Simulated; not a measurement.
Crystal: Al2O3.

```
Al O
1.0
     4.43348   -2.86990    0.00000
     4.43348    2.86990    0.00000
    -2.18855    0.00000    4.65786
Al O
4 6
Cartesian
  6.4838 0.5316 1.9514
  0.1946 -0.5316 2.7064
  5.3895 -0.5316 4.2804
  1.2889 0.5316 0.3775
  1.7649 -0.6086 1.6533
  3.8863 -2.6251 1.1645
  6.0078 -0.6086 0.6756
  4.9135 0.6086 3.0045
  2.7921 2.6251 3.4934
  0.6706 0.6086 3.9822
```

The cell comes from a database or a generator and needn't be the stable form of this composition.

Below is the output of the program for this cell. Logs are shortened: lines on timing, memory, paths and dates and some standing lists are left out, and cuts for length are marked.

```text
Warning: RAYON_NUM_THREADS=4 ignored (pool sized by the plan → 4); use --threads N
Engine: dft, aarch64-unknown-linux-gnu
Pseudopotentials: kind: paw
Pseudopotential: Al, paw, valence charge 3, recommended cutoff 420 eV (normal), Al.paw
Pseudopotential: O, paw, valence charge 6, recommended cutoff 420 eV (normal), O.paw
Functional definition: PBE
  parameter kappa = 0.804
  parameter beta = 0.06672455060314922
  exchange = pbe_x(kappa = kappa, mu = beta*pi^2/3)
  correlation = pbe_c(beta = beta)
Crystal: 10 atoms, lattice volume = 118.530 Å³
Basis set: ecut = 420 eV, 2313 PW (Γ), exchange–correlation on 72×72×72 points (8 copies of the dense FFT grid, shifted against one another)
Bands: 34, of which v1, the nominal top of the filled ones, is band 24 counted from 1 (23 counted from 0)
Symmetry: 4 space group operations
Space group: C2/c (ITA 15), of the structure as read, at distance tolerance 4.9e-5 Å
k-points: 6 of 8
Non-local potential: Al, projectors of the file, l = 0: 2, l = 1: 2, l = 2: 1
Non-local potential: O, projectors of the file, l = 0: 2, l = 1: 2, l = 2: 1
PAW form: soft (Blöchl's): semilocal exchange-correlation on the pseudo side does not see the compensation charge
PAW one-centre angular grid: Al, 110 points (default); XC on 64 Gauss nodes
PAW one-centre angular grid: O, 110 points (default); XC on 64 Gauss nodes
Initial density: superposition of atomic densities (neutral atoms: chi_scale 0, normalization atom), corrected by the library's trained network
Initial wavefunctions: pseudopotential atomic-orbital guess
Functional: x = pbe(κ = 0.804, μ = 0.2195149727645171), c = pbe(β = 0.06672455060314922)
SCF iter   1: F=—  HF=-5568.639204 eV  |F-HF|=—  |Δ(HF+E_count)|=         —  Δρ=2.37e-3  dr2=4.87e-3  ethr=1.77e-3  ⟨swp⟩=6.8  Hψ=1055  notcnv=0  defer=1
preconditioner: auto → Resta (q_TF=auto, 2.347 Å⁻¹)  ε∞=3.2  [insulator: Δε(μ)=4.600 eV  Ē_g=15.862 eV  σ=0.050 eV  W_gap=1.00  n_scr=20 (ndim 8)  ℏωp=23.6 eV  f_vac=0.097  D(μ)=0.00/eV (n_scr^D=0)  ε∞_Penn≈3.2]
SCF iter   2: F=—  HF=-5568.641235 eV  |F-HF|=—  |Δ(HF+E_count)|=   2.03e-3  Δρ=1.22e-3  dr2=9.76e-4  ethr=1.02e-5  ⟨swp⟩=2.0  Hψ=394  notcnv=0  defer=11
SCF iter   3: F=—  HF=-5568.641885 eV  |F-HF|=—  |Δ(HF+E_count)|=   6.51e-4  Δρ=5.77e-4  dr2=2.88e-4  ethr=2.03e-6  ⟨swp⟩=2.5  Hψ=313  notcnv=0  defer=11
SCF iter   4: F=—  HF=-5568.642203 eV  |F-HF|=—  |Δ(HF+E_count)|=   3.18e-4  Δρ=1.06e-4  dr2=1.17e-5  ethr=6.01e-7  ⟨swp⟩=2.0  Hψ=280  notcnv=0  defer=11
SCF iter   5: F=—  HF=-5568.642207 eV  |F-HF|=—  |Δ(HF+E_count)|=   4.27e-6  Δρ=3.56e-5  dr2=1.05e-6  ethr=2.43e-8  ⟨swp⟩=2.0  Hψ=305  notcnv=0  defer=11
SCF iter   6: F=—  HF=-5568.642208 eV  |F-HF|=—  |Δ(HF+E_count)|=   5.82e-7  Δρ=2.45e-5  dr2=5.49e-7  ethr=2.19e-9  ⟨swp⟩=2.0  Hψ=317  notcnv=0  defer=11
SCF iter   7: F=-5568.642208 eV  HF=-5568.642208 eV  |F-HF|=9.72e-9  |Δ(HF+E_count)|=   1.42e-8  Δρ=5.61e-6  dr2=3.28e-8  ethr=2.08e-10  ⟨swp⟩=13.0  Hψ=1475  notcnv=0
SCF 1 converged in 7 iterations: F = -5568.642208 eV  dr2 = 3.28e-8
  greatest PAW one-centre occupation: 0.860 electrons in one spin orbital (limit 2), on the O atom at site 9 (counted from 0), in its partial waves of l = 0
SCF converged after 7 iterations
Free energy (F): -5568.642208 eV
Harris-Foulkes:  -5568.642208 eV  (|F-HF|=9.72e-9)
Internal energy: -5568.642208 eV  (E = F + TS)
E sigma→0 (E₀):  -5568.642208 eV
Fermi energy:    5.904543 eV
--- Per-component energies (eV) ---
  E_band       = -123.516610
  E_kinetic    = 1172.631453
  E_local      = -2772.273800  (includes V_loc(G=0)·N_el)
  E_nonlocal   = 325.270474
  E_hartree    = 1037.495311
  E_xc         = -609.466976
  E_vxc        = -691.035193  (∫ρ·V_xc dr)
  E_paw        = -2821.630041  (= ΣΔE_a)
  E_vpaw       = -233.114533  (= ΣTr[D̂ρ^β])
  E_aug_tail   = 0.015045  (compensation charges beyond the density's cutoff)
  E_ewald      = -1900.683675
  E_smearing   = -0.000000  (= −TS)
  E_closure    = -0.000000  (closes the sum)
  Σ components = -5568.642208   (vs F -5568.642208, Δ=0.00e0)
--- Forces (eV/Å), atoms counted from 1 ---
  atom   1  Al     0.01079281    -0.04020525     0.01885325
  atom   2  Al    -0.01079281     0.04020525    -0.01885325
  atom   3  Al     0.01079281     0.04020525     0.01885325
  atom   4  Al    -0.01079281    -0.04020525    -0.01885325
  atom   5  O      0.02994992    -0.02559211    -0.01143155
  atom   6  O      0.00000000     0.00886349     0.00000000
  atom   7  O     -0.02994992    -0.02559211     0.01143155
  atom   8  O     -0.02994992     0.02559211     0.01143155
  atom   9  O      0.00000000    -0.00886349     0.00000000
  atom  10  O      0.02994992     0.02559211    -0.01143155
  max |Σ_I F_I| component: 6.94e-18 eV/Å
--- Stress (GPa, compression-positive) ---
        0.382315       0.000000       0.176674
        0.000000       0.605513       0.000000
        0.176661       0.000000       0.812440
  P = ⅓ Tr σ = 0.6001 GPa (6.001 kbar)
--- Band table (eV; the first three rows and the last of 6) ---
  k-point 0: bands = ["-14.8796", "-13.3877", "-13.2128", "-13.1125", "-12.7925", "-12.3935", "-2.6991", "-2.4896", "-1.2533", "-0.9173", "-0.4112", "-0.1116", "0.6075", "0.9189", "0.9488", "1.7671", "2.0058", "2.2683", "2.6139", "2.6552", "2.9799", "2.9983", "3.5104", "3.5988", "8.2009", "11.9904", "12.8993", "12.9863", "13.2156", "13.5086", "13.6131", "14.0408", "15.0170", "15.4124"]
  k-point 1: bands = ["-14.2331", "-14.2331", "-13.1911", "-13.1911", "-12.5308", "-12.5308", "-2.3197", "-2.3197", "-0.5333", "-0.5333", "-0.3191", "-0.3191", "0.3876", "0.3876", "1.3428", "1.3428", "1.9279", "1.9279", "2.3131", "2.3131", "3.1167", "3.1167", "3.2310", "3.2310", "10.7049", "10.7049", "11.9251", "11.9251", "13.6713", "13.6713", "14.6450", "14.6450", "15.4899", "15.4899"]
  k-point 2: bands = ["-14.6229", "-13.6890", "-13.3158", "-13.1825", "-12.6212", "-12.4484", "-2.4833", "-2.0933", "-1.0092", "-0.9573", "-0.6392", "0.2821", "0.3568", "0.7019", "1.4516", "1.6750", "2.0647", "2.2203", "2.3478", "2.4692", "2.6730", "2.8869", "3.0169", "3.2867", "10.2122", "11.2570", "12.3208", "12.3532", "13.0904", "13.8258", "14.1526", "14.9147", "15.2818", "15.6886"]
  k-point 5: bands = ["-14.0525", "-14.0525", "-13.3338", "-13.3338", "-12.6437", "-12.6437", "-1.6193", "-1.6193", "-0.9841", "-0.9841", "-0.2035", "-0.2035", "0.8154", "0.8154", "1.3560", "1.3560", "1.7484", "1.7484", "1.8603", "1.8603", "2.8356", "2.8356", "2.9969", "2.9969", "11.3050", "11.3050", "12.6781", "12.6781", "13.7666", "13.7666", "14.3339", "14.3339", "15.0650", "15.0650"]
```

Write the input and the command behind it.

Single point with PBE, no spin polarisation. The files as run (others can give the same):

input.yaml
```yaml
crystal:
  lattice:
    - [4.4334771845, -2.8698963189, 0.0]
    - [4.4334771845, 2.8698963189, 0.0]
    - [-2.1885524425, 0.0, 4.657856567]
  atoms:
    - { symbol: Al, position: [0.742024, 0.927251, 0.418957] }
    - { symbol: Al, position: [0.257976, 0.072749, 0.581043] }
    - { symbol: Al, position: [0.927251, 0.742024, 0.918957] }
    - { symbol: Al, position: [0.072749, 0.257976, 0.081043] }
    - { symbol: O, position: [0.392686, 0.180622, 0.354953] }
    - { symbol: O, position: [0.957358, 0.042642, 0.25] }
    - { symbol: O, position: [0.819378, 0.607314, 0.145047] }
    - { symbol: O, position: [0.607314, 0.819378, 0.645047] }
    - { symbol: O, position: [0.042642, 0.957358, 0.75] }
    - { symbol: O, position: [0.180622, 0.392686, 0.854953] }
hamiltonian:
  xc: pbe
  pseudopotentials: { kind: paw }
kpoints:
  mp_grid: { grid: [2, 2, 2] }
scf:
  occupations: { method: fermi_dirac, width: 0.05 }
output:
  forces: true
  stress: true
  eigenvalues: true
  write_density: true
  write_potential: true
  elf: true
  volumetric_format: npy
```

Potentials or basis: built-in PAW.
The run is started by
```console
$ dft run input.yaml --threads 4 --pin off --max-ram 11264MiB --backend cpu --events-out ev --progress --plain --runs-dir out
```

Caveat: the k mesh is coarse (spacing up to 0.67 Å⁻¹), so the values aren't converged; the pressure holds a Pulay correction of +0.6 GPa for the finite cutoff.

The PBE single point behind this (10 atoms in its input) needed 0.74 s of wall time on 4 threads of Arm Neoverse V1, with a peak memory of 0.38 GiB. The host was shared, so the time is rough. The program was a development build.
